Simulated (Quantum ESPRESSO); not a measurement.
**LiH (Fm-3m): a volume series of phonon spectra**

Wanted: mode Grüneisen parameters of LiH and a free-energy fit over volumes.

Experimental results on record:
- heat capacity C_P per formula unit 28.1 J/mol/K and bulk modulus 33.7 GPa near room temperature (given in “High-Throughput Prediction of Finite-Temperature Properties using the Quasi-Harmonic Approximation”, 2016, arXiv:1603.06924)

Calculated with Quantum ESPRESSO 7.5; DFT LDA, scalar-relativistic, plane waves, GBRV ultrasoft pseudopotentials.

The database entry behind the starting cell differs from later determinations by our own check (the deuteride, about 0.2 % short), so it need not match the best structure at ambient conditions.

**1. The structure**

The structure is cubic, space group Fm-3m (No. 225). Conventional cell: a = 4.074 Å, b = 4.074 Å, c = 4.074 Å, α = 90.00°, β = 90.00°, γ = 90.00°. Li has 6 H at 2.04 Å nearest. Nearest to H lie 6 Li at 2.04 Å. Farther neighbours are not listed.

**2. A first coarse run**

Before spending time, one coarse run tells the gap and the pressure of the starting cell.

The input, probe.in:

```
 &control
    calculation='scf',
    prefix='x',
    outdir='./tmp',
    pseudo_dir='./pseudo',
    tprnfor=.true.,
    tstress=.true.,
    verbosity='high',
 /
 &system
    ibrav=0,
    nat=2,
    ntyp=2,
    ecutwfc=34.0,
    ecutrho=204.0,
    occupations='smearing',
    smearing='gaussian',
    degauss=0.01,
 /
 &electrons
    conv_thr=1.0d-07,
    mixing_beta=0.7,
    electron_maxstep=100,
 /
ATOMIC_SPECIES
 Li      6.9400  Li.upf
 H       1.0080  H.upf
CELL_PARAMETERS angstrom
     0.000000000    2.036750000    2.036750000
     2.036750000    0.000000000    2.036750000
     2.036750000    2.036750000    0.000000000
ATOMIC_POSITIONS crystal
 Li     0.000000000   0.000000000   0.000000000
 H      0.500000000   0.500000000   0.500000000
K_POINTS automatic
 8 8 8 0 0 0
```

On the command line:

```bash
$ OMP_NUM_THREADS=1 mpirun -n 8 pw.x -nk 8 -in probe.in > probe.out
```

The log of the run:

```text
Program PWSCF v.7.5

     This program is part of the open-source Quantum ESPRESSO suite
     for quantum simulation of materials; please cite
         "P. Giannozzi et al., J. Phys.:Condens. Matter 21 395502 (2009);
         "P. Giannozzi et al., J. Phys.:Condens. Matter 29 465901 (2017);
         "P. Giannozzi et al., J. Chem. Phys. 152 154105 (2020);
     in publications or presentations arising from this work. More details at

     Message from routine setup:
     using ibrav=0 with symmetry is DISCOURAGED, use correct ibrav instead

     G-vector sticks info
     --------------------
     sticks:   dense  smooth     PW     G-vecs:    dense   smooth      PW
     Sum         421     283     91                 5601     3119     609

     Using Slab Decomposition

     bravais-lattice index     =            0
     lattice parameter (alat)  =       5.4432  a.u.
     unit-cell volume          =     114.0354 (a.u.)^3
     number of atoms/cell      =            2
     number of atomic types    =            2
     number of electrons       =         4.00
     number of Kohn-Sham states=            6
     kinetic-energy cutoff     =      34.0000  Ry
     charge density cutoff     =     204.0000  Ry
     scf convergence threshold =      1.0E-07
     mixing beta               =       0.7000
     number of iterations used =            8  plain     mixing
     Exchange-correlation=  SLA  PZ   NOGX NOGC
                           (   1   1   0   0   0   0   0)

     celldm(1)=   5.443166  celldm(2)=   0.000000  celldm(3)=   0.000000
     celldm(4)=   0.000000  celldm(5)=   0.000000  celldm(6)=   0.000000

     crystal axes: (cart. coord. in units of alat)
               a(1) = (   0.000000   0.707107   0.707107 )
               a(2) = (   0.707107   0.000000   0.707107 )
               a(3) = (   0.707107   0.707107   0.000000 )

     reciprocal axes: (cart. coord. in units 2 pi/alat)
               b(1) = ( -0.707107  0.707107  0.707107 )
               b(2) = (  0.707107 -0.707107  0.707107 )
               b(3) = (  0.707107  0.707107 -0.707107 )

     PseudoPot. # 1 for Li read from file:
     ./pseudo/Li.upf
     Pseudo is Ultrasoft, Zval =  3.0
     Using radial grid of  751 points,  5 beta functions with:
                l(1) =   0
                l(2) =   0
                l(3) =   0
                l(4) =   1
                l(5) =   1
     Q(r) pseudized with 10 coefficients,  rinner =    1.150   1.150   1.150

     PseudoPot. # 2 for H  read from file:
     ./pseudo/H.upf
     Pseudo is Ultrasoft, Zval =  1.0
     Using radial grid of  615 points,  2 beta functions with:
                l(1) =   0
                l(2) =   0
     Q(r) pseudized with  8 coefficients,  rinner =    0.700

     atomic species   valence    mass     pseudopotential
     Li                3.00     6.94000     Li( 1.00)
     H                 1.00     1.00800     H ( 1.00)

     48 Sym. Ops., with inversion, found

                                    s                        frac. trans.

      isym =  1     identity

 cryst.   s( 1) = (     1          0          0      )
                  (     0          1          0      )
                  (     0          0          1      )

 cart.    s( 1) = (  1.0000000 -0.0000000  0.0000000 )
                  ( -0.0000000  1.0000000  0.0000000 )
                  ( -0.0000000  0.0000000  1.0000000 )

      isym =  2     180 deg rotation - cart. axis [0,0,1]

 cryst.   s( 2) = (     0          1         -1      )
                  (     1          0         -1      )
                  (     0          0         -1      )

 cart.    s( 2) = ( -1.0000000  0.0000000  0.0000000 )
                  (  0.0000000 -1.0000000  0.0000000 )
                  (  0.0000000 -0.0000000  1.0000000 )

      isym =  3     180 deg rotation - cart. axis [0,1,0]

 cryst.   s( 3) = (     0         -1          1      )
                  (     0         -1          0      )
                  (     1         -1          0      )

 cart.    s( 3) = ( -1.0000000 -0.0000000 -0.0000000 )
                  (  0.0000000  1.0000000 -0.0000000 )
                  (  0.0000000  0.0000000 -1.0000000 )

      isym =  4     180 deg rotation - cart. axis [1,0,0]

 cryst.   s( 4) = (    -1          0          0      )
                  (    -1          0          1      )
                  (    -1          1          0      )

 cart.    s( 4) = (  1.0000000  0.0000000 -0.0000000 )
                  ( -0.0000000 -1.0000000 -0.0000000 )
                  ( -0.0000000 -0.0000000 -1.0000000 )

      isym =  5     180 deg rotation - cart. axis [1,1,0]

 cryst.   s( 5) = (    -1          0          1      )
[...]
cart.    s( 5) = ( -0.0000000  1.0000000 -0.0000000 )
[...]
isym =  6     180 deg rotation - cart. axis [1,-1,0]

 cryst.   s( 6) = (     0         -1          0      )
[...]
cart.    s( 6) = (  0.0000000 -1.0000000 -0.0000000 )
[...]
isym =  7      90 deg rotation - cart. axis [0,0,-1]

 cryst.   s( 7) = (     0          1          0      )
[...]
cart.    s( 7) = (  0.0000000  1.0000000  0.0000000 )
[...]
isym =  8      90 deg rotation - cart. axis [0,0,1]

 cryst.   s( 8) = (     1          0         -1      )
[...]
cart.    s( 8) = ( -0.0000000 -1.0000000  0.0000000 )
[...]
isym =  9     180 deg rotation - cart. axis [1,0,1]

 cryst.   s( 9) = (    -1          1          0      )
[...]
cart.    s( 9) = (  0.0000000  0.0000000  1.0000000 )
[...]
isym = 10     180 deg rotation - cart. axis [-1,0,1]

 cryst.   s(10) = (     0          0         -1      )
[...]
cart.    s(10) = ( -0.0000000  0.0000000 -1.0000000 )
[...]
isym = 11      90 deg rotation - cart. axis [0,1,0]

 cryst.   s(11) = (     0          0          1      )
[...]
cart.    s(11) = ( -0.0000000 -0.0000000  1.0000000 )
[...]
isym = 12      90 deg rotation - cart. axis [0,-1,0]

 cryst.   s(12) = (     1         -1          0      )
[...]
cart.    s(12) = (  0.0000000 -0.0000000 -1.0000000 )
[...]
isym = 13     180 deg rotation - cart. axis [0,1,1]

 cryst.   s(13) = (     1          0          0      )
[...]
cart.    s(13) = ( -1.0000000  0.0000000 -0.0000000 )
[...]
isym = 14     180 deg rotation - cart. axis [0,1,-1]

[...]
occupation numbers
     1.0000   1.0000   0.0000   0.0000   0.0000   0.0000

          k = 0.2652 0.0884-0.0884 (   372 PWs)   bands (ev):

   -43.0803  -4.0195  10.8966  13.6743  14.1048  17.3996

     occupation numbers
     1.0000   1.0000   0.0000   0.0000   0.0000   0.0000

          k = 0.3536 0.1768-0.1768 (   380 PWs)   bands (ev):

   -43.0650  -2.9756   7.2917  12.2842  13.7328  16.3549

     occupation numbers
     1.0000   1.0000   0.0000   0.0000   0.0000   0.0000

          k =-0.2652-0.4419 0.4419 (   383 PWs)   bands (ev):

[...]
occupation numbers
[...]
k =-0.1768-0.3536 0.3536 (   382 PWs)   bands (ev):

[...]
occupation numbers
[...]
k =-0.0884-0.2652 0.2652 (   378 PWs)   bands (ev):

[...]
occupation numbers
[...]
k = 0.0000-0.1768 0.1768 (   367 PWs)   bands (ev):

[...]
occupation numbers
[...]
k = 0.3536 0.0000 0.0000 (   375 PWs)   bands (ev):

[...]
occupation numbers
[...]
k = 0.4419 0.0884-0.0884 (   379 PWs)   bands (ev):

[...]
occupation numbers
[...]
k =-0.1768-0.5303 0.5303 (   382 PWs)   bands (ev):

[...]
occupation numbers
[...]
k =-0.0884-0.4419 0.4419 (   386 PWs)   bands (ev):

[...]
occupation numbers
[...]
k = 0.0000-0.3536 0.3536 (   379 PWs)   bands (ev):

[...]
k = 0.5303-0.0000 0.0000 (   383 PWs)   bands (ev):

[...]
k =-0.0884-0.6187 0.6187 (   381 PWs)   bands (ev):

[...]
k = 0.0000-0.5303 0.5303 (   377 PWs)   bands (ev):

[...]
k =-0.7071 0.0000 0.0000 (   388 PWs)   bands (ev):

[...]
k = 0.3536 0.1768 0.0000 (   378 PWs)   bands (ev):

[...]
occupation numbers
[...]
k =-0.2652-0.4419 0.6187 (   383 PWs)   bands (ev):

[...]
occupation numbers
[...]
k =-0.1768-0.3536 0.5303 (   384 PWs)   bands (ev):

[...]
occupation numbers
[...]
k =-0.1768-0.5303 0.7071 (   391 PWs)   bands (ev):

[...]
occupation numbers
[...]
k =-0.0884-0.4419 0.6187 (   384 PWs)   bands (ev):

[...]
occupation numbers
[...]
k = 0.0000-0.3536 0.5303 (   385 PWs)   bands (ev):

[...]
occupation numbers
     1.0000   1.0000   0.0000   0.0000   0.0000   0.0000

          k =-0.7071 0.1768-0.0000 (   380 PWs)   bands (ev):

   -43.0440   0.2488   3.5759   7.9217  11.0002  16.8807

     occupation numbers
     1.0000   1.0000   0.0000   0.0000   0.0000   0.0000

          k =-0.7071 0.3536 0.0000 (   380 PWs)   bands (ev):

   -43.0439   0.1363   5.2311   5.2311  11.4733  17.0976

     occupation numbers
     1.0000   1.0000   0.0000   0.0000   0.0000   0.0000

     the Fermi energy is     1.4653 ev

!    total energy              =     -15.51147540 Ry
     estimated scf accuracy    <       0.00000001 Ry
     smearing contrib. (-TS)   =      -0.00000000 Ry
     internal energy E=F+TS    =     -15.51147540 Ry

     The total energy is F=E-TS. E is the sum of the following terms:
     one-electron contribution =      -8.09324489 Ry
     hartree contribution      =       3.30362522 Ry
     xc contribution           =      -3.91640189 Ry
     ewald contribution        =      -6.80545384 Ry

     convergence has been achieved in   5 iterations

     Forces acting on atoms (cartesian axes, Ry/au):

     atom    1 type  1   force =     0.00000000    0.00000000   -0.00000000
     atom    2 type  2   force =    -0.00000000    0.00000000    0.00000000
     The non-local contrib.  to forces
     atom    1 type  1   force =    -0.00000000    0.00000000    0.00000000
     atom    2 type  2   force =    -0.00000000    0.00000000    0.00000000
     The ionic contribution  to forces
     atom    1 type  1   force =     0.00000000    0.00000000    0.00000000
     atom    2 type  2   force =     0.00000000   -0.00000000    0.00000000
     The local contribution  to forces
     atom    1 type  1   force =     0.00000000    0.00000000   -0.00000000
     atom    2 type  2   force =    -0.00000000   -0.00000000   -0.00000000
     The core correction contribution to forces
     atom    1 type  1   force =     0.00000000    0.00000000    0.00000000
     atom    2 type  2   force =     0.00000000    0.00000000    0.00000000
     The Hubbard contrib.    to forces
     atom    1 type  1   force =     0.00000000    0.00000000    0.00000000
     atom    2 type  2   force =     0.00000000    0.00000000    0.00000000
     The SCF correction term to forces
     atom    1 type  1   force =    -0.00000000    0.00000000    0.00000000
     atom    2 type  2   force =     0.00000000   -0.00000000   -0.00000000

     Total force =     0.000000     Total SCF correction =     0.000000

     Computing stress (Cartesian axis) and pressure

          total   stress  (Ry/bohr**3)                   (kbar)     P=      -41.80
  -0.00028415  -0.00000000  -0.00000000          -41.80       -0.00       -0.00
  -0.00000000  -0.00028415  -0.00000000           -0.00      -41.80       -0.00
  -0.00000000  -0.00000000  -0.00028415           -0.00       -0.00      -41.80

     kinetic stress (kbar)   3613.16      0.00      0.00
                                0.00   3613.16     -0.00
                                0.00     -0.00   3613.16

     local   stress (kbar)    632.04     -0.00      0.00
                               -0.00    632.04      0.00
                                0.00      0.00    632.04

     nonloc. stress (kbar)  -1212.01     -0.00     -0.00
                               -0.00  -1212.01     -0.00
                               -0.00     -0.00  -1212.01

     hartree stress (kbar)   1420.55      0.00      0.00
                                0.00   1420.55      0.00
                                0.00      0.00   1420.55

     exc-cor stress (kbar)  -1569.21      0.00      0.00
                                0.00  -1569.21      0.00
                                0.00      0.00  -1569.21

     corecor stress (kbar)      0.00      0.00      0.00
                                0.00      0.00      0.00
                                0.00      0.00      0.00

     ewald   stress (kbar)  -2926.33      0.00      0.00
                                0.00  -2926.33      0.00
                                0.00      0.00  -2926.33

     hubbard stress (kbar)      0.00      0.00      0.00
                                0.00      0.00      0.00
                                0.00      0.00      0.00

     DFT-D   stress (kbar)      0.00      0.00      0.00
[...]
XDM     stress (kbar)      0.00      0.00      0.00
[...]
dft-nl  stress (kbar)      0.00      0.00      0.00
                                0.00      0.00      0.00
                                0.00      0.00      0.00

     TS-vdW  stress (kbar)      0.00      0.00      0.00
                                0.00      0.00      0.00
                                0.00      0.00      0.00

     MDB     stress (kbar)      0.00      0.00      0.00
                                0.00      0.00      0.00
                                0.00      0.00      0.00

     3D-RISM stress (kbar)      0.00      0.00      0.00
                                0.00      0.00      0.00
                                0.00      0.00      0.00

     Writing all to output data dir ./tmp/x.save/ :
     XML data file, charge density, pseudopotentials, collected wavefunctions

   JOB DONE.
```

The job ended after 0.84 s (8 MPI ranks of Arm Neoverse V2, shared host; 5.9 s of CPU time).

This step gave:

```yaml
volume_per_atom: 8.449 Å³
pressure: -4.18 GPa
gap_on_the_k_mesh: 2.654 eV
```

The start is under -4.2 GPa at this level and looks like an insulator or semiconductor on this mesh.

[end of part 1 of 8]

[Logs are printed without paths, hosts, clocks, repeated set-up lines and the standing remarks that a program may print on its own settings, such as how far it seeks lower states.]

[Hosts, paths, dates, database ids (printed as entryN), source tags and the programs' standing remarks are cut or masked in the printed files.]

[A step with changed settings may run another functional than the one named; its input shows which.]

[Of the runs on displaced cells, only some may be shown.]
